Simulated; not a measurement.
Runs of the program on MgTe. The structure is hexagonal, space group P6_3mc (No. 186). The conventional cell has a = 4.520 Å, b = 4.520 Å, c = 7.330 Å, α = 90.00°, β = 90.00°, γ = 120.00°. Te (site symmetry 3m) has 4 Mg at 2.74 to 2.82 Å as nearest neighbours. Around Mg (site symmetry 3m) lie 4 Te at 2.74 to 2.82 Å.

```tsv
task	level	cutoff (eV)	basis error allowed	gap on the mesh (eV)	pressure (GPa)	largest force (eV/Å)
band structure	PBE	192	0.002 eV/atom	2.56	2.4	0.23
band structure	PBEsol	192	0.002 eV/atom	(a)	1.1	0.22
single point	PBE	210	0.001 eV/atom	2.56	2.4	0.23
band structure	LDA	192	0.002 eV/atom	2.32	-0.1	0.22
```

Alike in all rows: potentials or basis all-electron LAPW, scalar-relativistic; no spin polarisation; cell as given; k mesh 7 × 7 × 4; smearing fermi-dirac 0.05 eV.

**Question.** Fill in the values left out.

**Answer.** (a) 2.43.

Caveats: spin-orbit coupling is left out, which moves the levels of the heavy elements.

A k mesh can miss the band edges, and the runs leave out spin-orbit coupling on Te.

Wall time of the runs with 4 atoms in the input: PBE single point, 23 s; LDA band structure, 26 s; PBEsol band structure, 27 s; PBE band structure, 28 s. They ran on 2 threads of Arm Neoverse V1 or Arm Neoverse V2. This isn't a like-for-like benchmark. The hosts were shared, so the times are rough. The program was a development build.
